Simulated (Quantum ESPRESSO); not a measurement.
The system is GaCuSe2.

```xyz
4
Lattice="3.7744 0.0000 0.0000 0.0000 3.7744 0.0000 0.0000 0.0000 5.2659" Properties=species:S:1:pos:R:3 pbc="T T T"
Se    1.8872    1.8872    0.0000
Se    0.0000    0.0000    2.6329
Ga    1.8872    1.8872    2.6329
Cu    0.0000    0.0000    0.0000
```

Measurements of this composition are mostly on another form, of space group No. 122.

| Quantity | Value |
| --- | --- |
| Program | Quantum ESPRESSO 7.5 |
| Task | single point |
| Functional | PBE |
| Potentials or basis | SSSP 1.3 efficiency PBE |
| Cutoff | 952 eV |
| Density cutoff | 7619 eV |
| k mesh | 7 × 7 × 5 |
| Occupations | fermi-dirac, width 0.05 eV |
| Spin | no spin polarisation |

On this cell: pressure 0.0 GPa; largest force under 0.003 eV/Å; band gap on the k mesh none (metal or under the smearing width).

The same run follows on a disturbed copy (atoms moved at random, drawn with an rms of 0.05 Å):

```
Se Ga Cu
1.0
     3.77442    0.00000    0.00000
     0.00000    3.77442    0.00000
     0.00000    0.00000    5.26589
Se Ga Cu
2 1 1
Direct
  0.50791 0.51412 0.00523
  0.00298 0.99626 0.49986
  0.50608 0.50426 0.50745
  0.01200 0.98956 0.01023
```

Problem. What does the disturbed cell give?

Solution. The energy (extrapolated to zero smearing) moves by +2.6 meV/atom; pressure 0.2 GPa; largest force 0.161 eV/Å; band gap on the k mesh none (metal or under the smearing width).

Forces in eV/Å, atoms in the order of the input:
```
Se   0.005 -0.141 -0.024
Se   0.049  0.108  0.108
Ga  -0.019 -0.083  0.014
Cu  -0.035  0.116 -0.098
```

Stress tensor (GPa, compression positive):
```
 0.52 -0.03  0.00
-0.03  0.39  0.03
 0.00  0.03 -0.26
```

Caveats: the run has no spin polarisation.

Of two timed runs behind this (PBE single point; inputs of 4 atoms), the shorter took 3 min of wall time and the longer 9.9 min, on one thread of Intel Xeon Platinum 8175M (Skylake/Cascade Lake). Launch command: `OMP_NUM_THREADS=1 pw.x -in pw.in > pw.out`. The hosts were shared, so the times are rough.
